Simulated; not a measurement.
LaSb, DFT, r2SCAN, all-electron LAPW, scalar-relativistic, run on 1 thread of Arm Neoverse V1 on a shared host.

Structure from Materials Project entry mp-1065 (possibly hypothetical), not relaxed further. The listed cell was then made from it by scaling, straining or moving an atom.

Command: `dft run input.yaml --threads 1 --pin off --max-ram 2048MiB --backend cpu --events-out ev --progress --plain --runs-dir out`

```yaml
crystal:
  lattice:
    - [0.0, 3.345542674, 3.345542674]
    - [3.345542674, 0.0, 3.345542674]
    - [3.345542674, 3.345542674, 0.0]
  atoms:
    - { symbol: La, position: [0.0, 0.0, 0.0] }
    - { symbol: Sb, position: [0.5, 0.5, 0.5] }
kpoints:
  mp_grid: { grid: [9, 9, 9] }
scf:
  occupations: { method: fermi_dirac, width: 0.05 }
hamiltonian:
  xc: r2scan
  pseudopotentials: { kind: all_electron, lapw: { basis_error: 0.00025 } }
output:
  forces: true
  stress: true
  eigenvalues: true
```

Task: How large is the problem that the program sets up?

Result: 35 irreducible k-points, 531 plane waves at Γ, 32 bands.

Task: Estimate the wall time.

Result: 35 s of wall time for 12 SCF iterations. Times on shared machines scatter by tens of per cent.

Task: And the same cell and mesh by frozen-core PAW, asked for forces, stress, eigenvalues, efg, on the same hardware?

Result: 12 s.

Task: And the same cell and mesh by all-electron PAW (datasets made for this crystal), asked for forces, stress, eigenvalues, efg, on the same hardware?

Result: 17 s.
